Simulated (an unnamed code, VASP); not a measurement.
# Cross-check of TiO2 between VASP and the unnamed code, part 2 of 2

Aim: how closely do two programs agree when they are given the same cell, functional and k mesh? The cell is taken from a series of runs on this material, whose earlier steps may have relaxed, scaled, displaced or heated it; both programs get it as it stands.

VASP 6.6.1 and the unnamed code.

So far: Set-up; the unnamed code: single point, PBEsol, DFT+U.

### 3. VASP: single point, PBEsol, DFT+U

Level of this step: PBEsol, DFT+U (Ti d 4.5 eV), spin-polarised from a ferromagnetic start; plane waves and PAW (Ti_sv, O) (VASP).

The same cell, functional, mesh and smearing now go to VASP, with its own data sets.

Lines of VASP's logs that name or quote its potential files are left out.

Input file INCAR:

```
SYSTEM = TiO2
PREC = Accurate
ENCUT = 520
EDIFF = 1E-06
NELM = 200
ISMEAR = -1
SIGMA = 0.01
LREAL = Auto
ALGO = Normal
GGA = PS
NELECT = 769
NBANDS = 456
ISPIN = 2
MAGMOM = 0 0 0 0 0.01 0 0 0 0 0 0.02 0 0 0 0 0 0 0 0 0 0 0.01 0 0 0 0 0.01 0 0.01 0 0.01 0.65 -0 -0 -0 -0 -0 -0 -0 -0 -0 -0 -0 -0 -0 -0 -0 -0 -0 -0 -0 -0 -0 -0 -0.01 -0 -0 -0 -0 -0 -0.01 -0 -0 -0 -0 0 -0 -0 -0 -0 -0 -0 -0 -0.01 -0 -0 -0 -0 -0 -0 -0 -0 -0 -0 -0 -0 -0 -0 -0 -0 -0 -0 -0 -0.01 -0 -0.01
LDAU = .TRUE.
LDAUTYPE = 2
LDAUL = 2 -1
LDAUU = 4.5 0
LDAUJ = 0 0
LDAUPRINT = 1
LASPH = .TRUE.
LMAXMIX = 4
LORBIT = 11
LWAVE = .FALSE.
LCHARG = .FALSE.
ISIF = 2
NUPDOWN = 1
GGA_COMPAT = .FALSE.
NCORE = 2
```

Input file POSCAR:

```
TiO2
1.0
    9.0769226570      0.0000000000      0.0000000000
    0.0000000000     10.9902983948      0.0000000000
    0.0000000000      0.0000000000      9.7582054284
Ti O
32 64
Direct
    0.2499800000      0.3353500000      0.3755300000
    0.9996400000      0.4141900000      0.1250100000
[... 2 atom lines left out ...]
    0.2500500000      0.3355500000      0.8746400000
[... 1 atom line left out ...]
    0.2500600000      0.1646400000      0.6243600000
[... 3 atom lines left out ...]
    0.2505000000      0.6630800000      0.1246100000
[... 1 atom line left out ...]
    0.2503500000      0.8343200000      0.8732700000
[... 1 atom line left out ...]
    0.2505800000      0.6648300000      0.6261000000
[... 2 atom lines left out ...]
    0.4989900000      0.4147400000      0.1249600000
[... 2 atom lines left out ...]
    0.7495200000      0.3351200000      0.8745800000
    0.5002400000      0.4156800000      0.6241300000
    0.7494000000      0.1649900000      0.6258500000
[... 3 atom lines left out ...]
    0.7487000000      0.6646500000      0.1232100000
    0.5000600000      0.5856300000      0.3748400000
    0.7492000000      0.8344100000      0.8763500000
[... 1 atom line left out ...]
    0.7491700000      0.6630800000      0.6253700000
    0.4994300000      0.5829600000      0.8748500000
    0.3639400000      0.3061800000      0.0407000000
    0.1140200000      0.4425600000      0.4592700000
    0.3861100000      0.4417300000      0.2920500000
[... 5 atom lines left out ...]
    0.3627100000      0.3059700000      0.5396900000
    0.1132300000      0.4419600000      0.9593800000
    0.3838900000      0.4404600000      0.7909500000
    0.1353100000      0.3068400000      0.7090800000
    0.3636000000      0.1920200000      0.7904100000
[... 3 atom lines left out ...]
    0.3641000000      0.8067000000      0.0401200000
[... 5 atom lines left out ...]
    0.3812900000      0.5545400000      0.0460100000
[... 1 atom line left out ...]
    0.3637500000      0.8080000000      0.5399200000
[... 3 atom lines left out ...]
    0.3599700000      0.6966900000      0.7885900000
    0.1139100000      0.5570600000      0.7093900000
    0.3853900000      0.5584700000      0.5395900000
    0.1350800000      0.6923300000      0.9593200000
[... 1 atom line left out ...]
    0.6151200000      0.4427900000      0.4557900000
[... 5 atom lines left out ...]
    0.6358000000      0.1922500000      0.4593400000
    0.8639800000      0.3073400000      0.5405100000
    0.6148900000      0.4400700000      0.9610200000
    0.8862100000      0.4420100000      0.7904400000
    0.6371800000      0.3049700000      0.7102100000
[... 3 atom lines left out ...]
    0.6360500000      0.1917300000      0.9594700000
[... 5 atom lines left out ...]
    0.6132900000      0.5576400000      0.2085100000
    0.8856400000      0.5569400000      0.0402900000
    0.6358200000      0.6928000000      0.4588700000
[... 3 atom lines left out ...]
    0.6355200000      0.8066900000      0.7095600000
    0.8646100000      0.6924100000      0.7904100000
    0.6185400000      0.5547400000      0.7043900000
    0.8866800000      0.5572700000      0.5401300000
    0.6395600000      0.6965900000      0.9609900000
```

Input file KPOINTS:

```
Automatic mesh
0
Gamma
1 1 1
0 0 0
```

Potentials, in the order of the species: Ti_sv and O (PBE family, release 64).

The run is started by

```console
> mpirun -np 8 vasp_gam
```

Numbers of over 12 decimals in the logs are rounded to 6 here.

Log:

```text
[banner, memory and clock lines left out]
running    8 mpi-ranks, on    1 nodes
[...]
|                                                                             |
|               ----> ADVICE to this user running VASP <----                  |
|                                                                             |
|     You enforced a specific xc type in the INCAR file but a different       |
|     [... a line on the potential file left out ...]
|     I HOPE YOU KNOW WHAT YOU ARE DOING!                                     |
|                                                                             |

 LDA part: xc-table for (Slater+PW92), standard interpolation
 POSCAR, INCAR and KPOINTS ok, starting setup
[...]
entering main loop
       N       E                     dE             d eps       ncg     rms          rms(c)
DAV:   1     0.169606458900E+05    0.16961E+05   -0.40248E+05  1824   0.219E+03
DAV:   2     0.369023815804E+04   -0.13270E+05   -0.12849E+05  1840   0.707E+02
DAV:   3    -0.303501591570E+03   -0.39937E+04   -0.37753E+04  2216   0.318E+02
DAV:   4    -0.103267104443E+04   -0.72917E+03   -0.72222E+03  2464   0.133E+02
DAV:   5    -0.108414803060E+04   -0.51477E+02   -0.51394E+02  2912   0.346E+01BRMIX: very serious problems
 the old and the new charge density differ
 old charge density:   768.00000 new  769.00003
    0.128E+02
DAV:   6    -0.786995448047E+03    0.29715E+03   -0.17114E+03  2544   0.106E+02    0.458E+01
DAV:   7    -0.791369827076E+03   -0.43744E+01   -0.16911E+02  2448   0.225E+01    0.269E+01
DAV:   8    -0.791562258720E+03   -0.19243E+00   -0.23690E+01  2648   0.119E+01    0.901E+00
DAV:   9    -0.791937045557E+03   -0.37479E+00   -0.72512E+00  2592   0.678E+00    0.535E+00
[...]
DAV:  30    -0.792129293428E+03   -0.40414E-05   -0.49376E-05  2136   0.511E-03    0.542E-03
DAV:  31    -0.792129295186E+03   -0.17580E-05   -0.79978E-06  1608   0.335E-03    0.315E-03
DAV:  32    -0.792129295042E+03    0.14341E-06   -0.32568E-06  1448   0.249E-03
   1 F= -.79212930E+03 E0= -.79212930E+03  d E =-.247266E-13  mag=     1.0000
```

From OUTCAR (step 3):

```text
  FREE ENERGIE OF THE ION-ELECTRON SYSTEM (eV)
  ---------------------------------------------------
  free  energy   TOTEN  =      -792.1292950423 eV

  energy  without entropy=     -792.1292950423  energy(sigma->0) =     -792.12929504

 magnetization (x)
# of ion       s       p       d       tot
------------------------------------------
    1        0.000   0.000   0.000   0.001
    2        0.000   0.000   0.001   0.001
    3        0.000   0.000   0.000   0.000
    4        0.000  -0.000   0.000   0.000
    5        0.000   0.000   0.007   0.007
    6       -0.000  -0.000   0.000   0.000
    7        0.000   0.000   0.000   0.000
    8        0.000   0.000   0.005   0.005
    9        0.000  -0.000   0.001   0.001
   10        0.000   0.000   0.005   0.005
   11        0.000   0.000   0.015   0.016
   12        0.000   0.000   0.003   0.003
   13        0.001   0.001   0.015   0.016
[...]
--------------------------------------------------
tot          0.006  -0.053   0.958   0.911
```

The run ends at a pressure of 11.67 GPa, with forces up to 0.71 eV/Å.

### 4. Comparison

Known differences besides the potentials themselves: VASP starts from the moments at which the unnamed code ended; U acts on the PAW sphere in VASP and on atomic orbitals in the unnamed code, so only states and trends compare; the cutoff is 420 eV in the unnamed code and 520 eV in VASP (PREC = Accurate, projectors in real space); the unnamed code makes its cores anew for this functional, VASP keeps those of its PBE data sets; site moments are counted in spheres of each program's own size. Total energies have different zeros and are not compared.

Compared:

```tsv
quantity	unnamed code	VASP	difference
total moment, fixed by the input (μB)	1.00	1.00	0.00
moment on Ti32 (μB)	0.65	0.83	-0.17
```

Forces on 9 of the 96 atoms, those with the largest forces and the largest differences (eV/Å; atoms numbered as in POSCAR):

```tsv
atom	unnamed code x, y, z	VASP x, y, z
Ti11	0.163, -0.141, -0.158	0.041, 0.318, -0.126
Ti15	-0.041, 0.171, 0.256	-0.043, 0.498, 0.282
Ti32	-0.141, 0.018, -0.055	0.214, -0.029, 0.344
O43	0.102, -0.362, -0.662	0.243, 0.054, -0.577
O63	0.197, -0.369, 0.095	0.206, -0.553, 0.107
O66	-0.307, -0.045, 0.412	-0.349, 0.135, 0.448
O76	-0.408, 0.320, -0.301	-0.538, 0.235, -0.404
O94	0.108, -0.303, -0.410	-0.114, -0.448, -0.298
O96	0.508, 0.390, 0.289	-0.007, 0.166, -0.088
```

The forces differ by 142 meV/Å r.m.s., which is 84.9 % of the r.m.s. force of 0.168 eV/Å (both taken over all components). The cell carries a charge of -1 e against a uniform background, so its pressure also hangs on how the neutralising background is counted, and in a defect's cell a gap may be the spacing between its levels.

### 5. Summary of results

```
r.m.s. force difference (single point, PBEsol, DFT+U) : 142 meV/Å
```

In words: The r.m.s. force difference is 142 meV/Å (single point, PBEsol, DFT+U). What causes the difference of the single point, PBEsol, DFT+U pair stays open here. How closely two codes agree says nothing of how well the functional describes the real material.

[Lines on the potential files, build, host, timing and source positions are cut from VASP's logs without a mark.]

[Logs are printed without paths, hosts, clocks, repeated set-up lines and the standing remarks that a program may print on its own settings, such as how far it seeks lower states.]

[Hosts, paths, dates, database ids (printed as entryN), source tags and the programs' standing remarks are cut or masked in the printed files.]

[VASP runs that did not converge can be left out without a line of their own.]
